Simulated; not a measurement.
A run of the program:

File input.yaml:

```yaml
crystal:
  lattice:
    - [-0.002889, 2.832274, 2.760746]
    - [2.807754, -0.028396, 2.786253]
    - [2.838792, 2.888819, -0.059434]
  atoms:
    - { symbol: Se, position: [0.75, 0.75, 0.75] }
    - { symbol: Zn, position: [0.0, 0.0, 0.0] }
hamiltonian:
  xc: blyp
  pseudopotentials: { kind: paw }
magnetization:
  spin_polarized: true
kpoints:
  mp_grid: { grid: [6, 6, 6] }
scf:
  occupations: { method: fermi_dirac, width: 0.15 }
output:
  forces: true
  stress: true
  eigenvalues: true
  bader: true
  populations: intrinsic
```

Potentials or basis: built-in PAW.

Launch:

```sh
$ dft run input.yaml --threads 2 --pin off --max-ram 5120MiB --backend cpu --events-out ev --progress --plain --runs-dir out
```

Hardware: 2 threads of Arm Neoverse V1, on a shared host.

Task: How long does it take, and how much memory?

Result: Run time: 21 s on 2 threads of Arm Neoverse V1, with other jobs on the host, peak memory 0.46 GiB. Counts: scf iterations 9, plane waves 897, k points 112, bands 18.
